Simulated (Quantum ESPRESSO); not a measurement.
A calculation with Quantum ESPRESSO 7.5 of ZrO2 (ASE script, structure typed inline):

The input run.py:

```python
import numpy as np
from ase.calculators.espresso import Espresso, EspressoProfile
from ase import Atoms

atoms = Atoms(['Zr', 'Zr', 'Zr', 'Zr', 'O', 'O', 'O', 'O', 'O', 'O', 'O', 'O'],
              cell=[[5.1487, 0.0, 0.0], [0.0, 5.2023, 0.0], [-0.8477618041, 0.0, 5.2551587544]],
              scaled_positions=[[0.2762, 0.4603, 0.709], [0.7238, 0.9603, 0.791], [0.7238, 0.5397, 0.291], [0.2762, 0.0397, 0.209], [0.0694, 0.1685, 0.8463], [0.9306, 0.6685, 0.6537], [0.9306, 0.8315, 0.1537], [0.0694, 0.3315, 0.3463], [0.449, 0.7441, 0.9792], [0.551, 0.2441, 0.5208], [0.551, 0.2559, 0.0208], [0.449, 0.7559, 0.4792]],
              pbc=True)

input_data = {
    'control': {'calculation': 'scf', 'prefix': 'pwscf', 'outdir': './tmp', 'tprnfor': True, 'tstress': True, 'disk_io': 'nowf'},
    'system': {'ecutwfc': 55.0, 'ecutrho': 440.0, 'nbnd': 62, 'occupations': 'smearing', 'smearing': 'fd', 'degauss': 0.00367493},
    'electrons': {'conv_thr': 2.4e-09, 'electron_maxstep': 120, 'mixing_beta': 0.5},
}
pseudopotentials = {'O': 'O.pbe-n-kjpaw_psl.0.1.UPF', 'Zr': 'Zr_pbe_v1.uspp.F.UPF'}
profile = EspressoProfile(command='mpirun -n 2 pw.x -nk 2', pseudo_dir='pseudo')
dft = Espresso(profile=profile, input_data=input_data, pseudopotentials=pseudopotentials, kpts=(5, 5, 5), koffset=(0, 0, 0))
atoms.calc = dft

print(f'energy {atoms.get_potential_energy():.8f} eV')
print('forces (eV/A)')
print(np.round(atoms.get_forces(), 6))
print('stress (eV/A^3, Voigt)')
print(np.round(atoms.get_stress(), 8))
print(f'Fermi level {dft.get_fermi_level():.4f} eV')
```

Potentials or basis: SSSP 1.3 efficiency PBE.

Run with:

```console
$ OMP_NUM_THREADS=1 python run.py
```

**Question.** Write the same calculation in another form: native input, structure typed inline.

**Answer.** As run:

File pw.in:

```
&CONTROL
  calculation = 'scf'
  prefix = 'pwscf'
  outdir = './tmp'
  pseudo_dir = './pseudo'
  tprnfor = .true.
  tstress = .true.
  disk_io = 'low'
/
&SYSTEM
  ibrav = 0
  nat = 12
  ntyp = 2
  ecutwfc = 55
  ecutrho = 440
  nbnd = 62
  occupations = 'smearing'
  smearing = 'fd'
  degauss = 0.00367493
/
&ELECTRONS
  conv_thr = 2.4d-09
  electron_maxstep = 120
  mixing_beta = 0.5
/
ATOMIC_SPECIES
Zr    91.2240 Zr_pbe_v1.uspp.F.UPF
O     15.9990 O.pbe-n-kjpaw_psl.0.1.UPF
CELL_PARAMETERS angstrom
   5.1487000000    0.0000000000    0.0000000000
   0.0000000000    5.2023000000    0.0000000000
  -0.8477618041    0.0000000000    5.2551587544
ATOMIC_POSITIONS crystal
Zr     0.2762000000    0.4603000000    0.7090000000
Zr     0.7238000000    0.9603000000    0.7910000000
Zr     0.7238000000    0.5397000000    0.2910000000
Zr     0.2762000000    0.0397000000    0.2090000000
O      0.0694000000    0.1685000000    0.8463000000
O      0.9306000000    0.6685000000    0.6537000000
O      0.9306000000    0.8315000000    0.1537000000
O      0.0694000000    0.3315000000    0.3463000000
O      0.4490000000    0.7441000000    0.9792000000
O      0.5510000000    0.2441000000    0.5208000000
O      0.5510000000    0.2559000000    0.0208000000
O      0.4490000000    0.7559000000    0.4792000000
K_POINTS automatic
5 5 5 0 0 0
```

pp_density.in

```
&INPUTPP
  prefix = 'pwscf'
  outdir = './tmp'
  filplot = 'density.dat'
  plot_num = 0
/
&PLOT
  nfile = 1
  filepp(1) = 'density.dat'
  iflag = 3
  output_format = 6
  fileout = 'density.cube'
/
```

Contents of pp_potential.in:

```
&INPUTPP
  prefix = 'pwscf'
  outdir = './tmp'
  filplot = 'potential.dat'
  plot_num = 11
/
&PLOT
  nfile = 1
  filepp(1) = 'potential.dat'
  iflag = 3
  output_format = 6
  fileout = 'potential.cube'
/
```

Potentials or basis: SSSP 1.3 efficiency PBE.

Launch:

```console
$ OMP_NUM_THREADS=1 mpirun -n 2 pw.x -nk 2 -in pw.in > pw.out
$ OMP_NUM_THREADS=1 mpirun -n 1 pp.x -in pp_density.in > pp_density.out
$ OMP_NUM_THREADS=1 mpirun -n 1 pp.x -in pp_potential.in > pp_potential.out
```

Both were run:

|  | ASE script, structure typed inline | native input, structure typed inline |
| --- | --- | --- |
| Pressure | 4.4 GPa | 4.4 GPa |
| Largest force | 0.140 eV/Å | 0.140 eV/Å |
| Band gap on the k mesh | 3.69 eV, indirect (least direct gap 3.74 eV) | 3.69 eV, indirect (least direct gap 3.74 eV) |

Keys that steer only the numerical path or the files written may differ.

Caveat: an odd mesh through Γ misses points on the zone boundary, where band edges often lie.

Two timed runs behind this (PBE single point; inputs of 12 atoms) took 1.9 min of wall time each, on 2 MPI ranks of Intel Xeon 6975P-C (Granite Rapids). The hosts were shared, so the times are rough.
